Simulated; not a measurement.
## NbAl3 under changes of volume

One of the cells (15.774 Å³/atom); the others are scaled copies at fixed shape and fractional positions:

```
Nb Al
1.0
    -1.91698    1.91698    4.29245
     1.91698   -1.91698    4.29245
     1.91698    1.91698   -4.29245
Nb Al
1 3
Cartesian
  0.0000 0.0000 0.0000
  1.9170 0.0000 2.1462
  0.0000 1.9170 2.1462
  0.0000 0.0000 4.2925
```

The cell comes from a database or a generator and needn't be the stable form of this composition.

* Program: an electronic-structure code
* Functional: PBEsol
* Potentials or basis: built-in PAW
* Cutoff: 420 eV (not typed: the program's choice for these potentials)
* k mesh: 10 × 10 × 10
* Occupations: fermi-dirac, width 0.05 eV
* Spin: no spin polarisation

```csv
volume (Å³/atom),energy over the lowest point (meV/atom),pressure (GPa)
14.828,19.62,8.1
15.143,7.04,4.8
15.459,0.69,1.8
15.774,0.00,-1.0
16.089,4.40,-3.4
16.405,13.41,-5.7
16.720,?,?
```

Task: What does the run at 16.720 Å³/atom give?

Result: Energy over the lowest point 26.57 meV/atom; pressure -7.7 GPa.

Worked out: A Birch-Murnaghan fit of order 3 (a polynomial in V^(-2/3)) to the other rows has its minimum at 15.66 Å³/atom with B0 = V·E''(V) = 133 GPa and B' = 4.1 at fixed shape and positions, which overstates the stiffness. It gives 26.54 meV/atom at 16.720 Å³/atom, against the run's 26.57, and -dE/dV = -7.7 GPa, against -7.7.

Energies are extrapolated to zero smearing.

Caveats: the PAW data sets come from PBE, with cores solved anew for the run's functional, which leaves a small shift of forces and pressure.

Timing: 7 timed runs behind this (PBEsol single point; inputs of 4 atoms) took 4.7 to 7.3 s of wall time each (median 6.2 s), on one thread of Intel Xeon at 2.3 GHz. Launch command: `dft run input.yaml --threads 1 --pin off --max-ram 3584MiB --backend cpu --events-out ev --progress --plain --runs-dir out`. The hosts were shared, so the times are rough. The program was a development build.
